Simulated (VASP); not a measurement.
# ZnIn2Te4 (I-4) in VASP: notebook, part 3 of 3

VASP 6.6.1. Earlier steps stand in the parts before.

**6. Relaxation of cell and atoms, PBE+D3(BJ)**

This run uses another cell than the first one, of 32.92 Å³/atom, 1.040 times its volume.

INCAR

```
SYSTEM = ZnIn2Te4
  PREC = Accurate
  ENCUT = 600
  EDIFF = 1E-7
  ISMEAR = 0
  SIGMA = 0.03
  LREAL = .False.
  LASPH = .True.
  NELM = 80
  ALGO = Normal
  ISIF = 3
  LWAVE = .False.
  LCHARG = .False.
  GGA = PE
  IVDW = 12
  IBRION = 2
  NSW = 90
  EDIFFG = -0.005
  KPAR = 2
```

KPOINTS

```
regular mesh
0
Gamma
  6 6 6
  0 0 0
```

POSCAR

```
ZnIn2Te4                                
1.0
   -3.0588149725      3.0588152678      6.1568859879
    3.0588149725     -3.0588152678      6.1568859879
    3.0588152678      3.0588149725     -6.1568859879
  Zn              In              Te            
     1     2     4
Direct
     0.0000000000000000    0.0000000000000000    0.0000000000000000
     0.5000000000000000    0.5000000000000000    0.0000000000000000
     0.7500000000000000    0.2500000000000000    0.5000000000000000
     0.3412613175705903    0.4054460387320881    0.4776271133706377
     0.5945539612679118    0.0721810746385497    0.9358152788385020
     0.9278189253614504    0.8636342041999525    0.5223728866293623
     0.1363657958000476    0.6587386824294099    0.0641847211614979
```

Potentials or basis: VASP PAW PBE potentials, release 64 (Zn, In_d, Te).

Launch:

```console
> cat potpaw_PBE.64/Zn/POTCAR potpaw_PBE.64/In_d/POTCAR potpaw_PBE.64/Te/POTCAR > POTCAR
> mpirun -np 2 vasp_std > vasp.out
```

OUTCAR:

```text
SYSTEM = ZnIn2Te4
   PREC = Accurate
   ENCUT = 600
   EDIFF = 1E-7
   ISMEAR = 0
   LREAL = .False.
   LASPH = .True.
   NELM = 80
   ISIF = 3
   GGA = PE
   IVDW = 12
   IBRION = 2
   NSW = 90
   EDIFFG = -0.005
 IVDW          = 12

 ion  position               nearest neighbor table
   1  0.000  0.000  0.000-   4 2.66   5 2.66   6 2.66   7 2.66
   2  0.500  0.500  0.000-   6 2.82   5 2.82   7 2.82   4 2.82
   3  0.750  0.250  0.500-   6 2.83   5 2.83   7 2.83   4 2.83
   4  0.341  0.405  0.478-   1 2.66   2 2.82   3 2.83
   5  0.595  0.072  0.936-   1 2.66   2 2.82   3 2.83
   6  0.928  0.864  0.522-   1 2.66   2 2.82   3 2.83
   7  0.136  0.659  0.064-   1 2.66   2 2.82   3 2.83

  LATTYP: Found a body centered tetragonal cell.
 ALAT       =     6.1176302403
 C/A-ratio  =     2.0128336451

  Lattice vectors:

 A1 = (  -3.0588149725,   3.0588152678,   6.1568859879)
 A2 = (   3.0588149725,  -3.0588152678,   6.1568859879)
 A3 = (   3.0588152678,   3.0588149725,  -6.1568859879)

Analysis of symmetry for initial positions (statically):
=====================================================================
 Subroutine PRICEL returns:
 Original cell was already a primitive cell.

 Routine SETGRP: Setting up the symmetry group for a
 body centered tetragonal supercell.

 Subroutine GETGRP returns: Found  4 space group operations
 (whereof  4 operations were pure point group operations)
 out of a pool of 16 trial point group operations.

The static configuration has the point symmetry S_4 .

Analysis of symmetry for dynamics (positions and initial velocities):
=====================================================================
 Subroutine PRICEL returns:
 Original cell was already a primitive cell.
[... 202 lines left out ...]
 -----------------------------------------------------------------------------------
    total drift:                               -0.000003     -0.000003     -0.000003

  FREE ENERGIE OF THE ION-ELECTRON SYSTEM (eV)
  ---------------------------------------------------
  free  energy   TOTEN  =       -23.8090193093 eV

  energy  without entropy=      -23.8090193093  energy(sigma->0) =      -23.80901931

--------------------------------------- Ionic step        2  -------------------------------------------

 number of electron      61.9999991 magnetization

 Free energy of the ion-electron system (eV)
  ---------------------------------------------------
  ext. energy  EPLUGINS =         0.00000000
  ---------------------------------------------------
  free energy    TOTEN  =       -21.37050471 eV

  energy without entropy =      -21.37050471  energy(sigma->0) =      -21.37050471

 E-fermi :   4.5598     XC(G=0):  -8.7984

 val. band max:        4.4236463239   @ k =   0.0000   0.0000   0.0000
 cond. band min:       5.3122715483   @ k =   0.0000   0.0000   0.0000
 fundamental gap:      0.8886252244
 Fermi energy:         4.5597523162

 k-point     1 :       0.0000    0.0000    0.0000
  band No.  band energies     occupation
      1     -10.1927      2.00000
      2     -10.1791      2.00000
      3     -10.1791      2.00000
      4     -10.1130      2.00000
      5     -10.0957      2.00000
      6     -10.0957      2.00000
[... 949 lines left out ...]
     36       8.2638      0.00000
     37       8.6212      0.00000

 [... further k-points ...]

------------------------ aborting loop because EDIFF is reached ----------------------------------------

 Edisp (eV)   -2.43853

 E8    (eV) :    -1.1401

  FORCE on cell =-STRESS in cart. coord.  units (eV):
  Direction    XX          YY          ZZ          XY          YZ          ZX
  --------------------------------------------------------------------------------------
  -------------------------------------------------------------------------------------
  Total      -0.02226    -0.02226     0.00195     0.00000     0.00000     0.00000
  in kB      -0.15468    -0.15468     0.01353     0.00000     0.00000     0.00000
  external pressure =       -0.10 kB  Pullay stress =        0.00 kB

 VOLUME and BASIS-vectors are now :
 -----------------------------------------------------------------------------
  energy-cutoff  :      600.00
  volume of cell :      230.60
      direct lattice vectors                 reciprocal lattice vectors
    -3.059343044  3.059343346  6.159431814     0.000000008  0.163433773  0.081176319
     3.059343044 -3.059343346  6.159431814     0.163433773 -0.000000008  0.081176319
     3.059343346  3.059343044 -6.159431814     0.163433781  0.163433765  0.000000000

 POSITION                                       TOTAL-FORCE (eV/Angst)
 -----------------------------------------------------------------------------------
      0.00000      0.00000      0.00000         0.000000      0.000000      0.000000
      0.00000      0.00000      6.15943         0.000000      0.000000      0.000000
      0.00000      3.05934      3.07972         0.000000     -0.000000      0.000000
      1.65737      1.26473      1.65766        -0.004335      0.000536      0.001234
      1.26473      4.46132     -1.65766         0.000536      0.004335     -0.001234
      1.40197      1.79462      7.81710         0.004335     -0.000536      0.001234
      1.79462     -1.40197      4.50177        -0.000536     -0.004335     -0.001234
 -----------------------------------------------------------------------------------
    total drift:                               -0.000003     -0.000004     -0.000003

  FREE ENERGIE OF THE ION-ELECTRON SYSTEM (eV)
  ---------------------------------------------------
  free  energy   TOTEN  =       -23.8090377793 eV

  energy  without entropy=      -23.8090377793  energy(sigma->0) =      -23.80903778

 reached required accuracy - stopping structural energy minimisation
```

It took 5.1 min on 2 MPI ranks of Intel Xeon 6975P-C (Granite Rapids), shared host; peak memory 0.73 GiB.

Results:

```
Free energy                            : -23.8090 eV
Relaxed volume                         : 32.94 Å³/atom
Relaxed cell                           : a = 7.527 Å, b = 7.527 Å, c = 7.527 Å, α = 132.04°, β = 132.04°, γ = 70.17°
Space group after relaxing (to 0.05 Å) : I-4 (No. 82)
Energy gained by relaxing              : 0.0 meV/atom
Ionic steps                            : 2
Pressure after relaxing                : 0.0 GPa
Largest force after relaxing           : 0.005 eV/Å
Band gap on the k mesh                 : 0.89 eV, direct
Dispersion energy per atom             : -0.348 eV
```

Forces in eV/Å, atoms in the order of the input:
```
Zn   0.000  0.000  0.000
In   0.000  0.000  0.000
In   0.000  0.000  0.000
Te  -0.004  0.001  0.001
Te   0.001  0.004 -0.001
Te   0.004 -0.001  0.001
Te  -0.001 -0.004 -0.001
```

Final structure:
```yaml
crystal:
  lattice:
    - [-3.05934, 3.05934, 6.15943]
    - [3.05934, -3.05934, 6.15943]
    - [3.05934, 3.05934, -6.15943]
  atoms:
    - { symbol: Zn, position: [0.00000, 0.00000, 0.00000] }
    - { symbol: In, position: [0.50000, 0.50000, 0.00000] }
    - { symbol: In, position: [0.75000, 0.25000, 0.50000] }
    - { symbol: Te, position: [0.34126, 0.40543, 0.47757] }
    - { symbol: Te, position: [0.59457, 0.07214, 0.93583] }
    - { symbol: Te, position: [0.92786, 0.86369, 0.52243] }
    - { symbol: Te, position: [0.13631, 0.65874, 0.06417] }
```

Caveat: spin-orbit coupling is left out, which moves the levels of the heavy elements. A k mesh can miss the band edges.

**7. Summary**

```csv
level,potentials or basis,gap on the mesh (eV),pressure (GPa),relaxed volume (Å³/atom)
LDA,"VASP PAW LDA potentials, release 64 (Zn, In_d, Te)",0.84,0.0,31.65
PBE,"VASP PAW PBE potentials, release 64 (Zn, In_d, Te)",0.83,0.0,35.19
PBE+D3(BJ),"VASP PAW PBE potentials, release 64 (Zn, In_d, Te)",0.89,0.0,32.94
```

Alike in all rows: task relaxation of cell and atoms; no spin polarisation; cell relaxed; k mesh 6 × 6 × 6; cutoff (eV) 600; smearing gaussian 0.03 eV.

Caveats: spin-orbit coupling is left out, which moves the levels of the heavy elements.

Absolute energies hang on the potentials; compare differences alone.
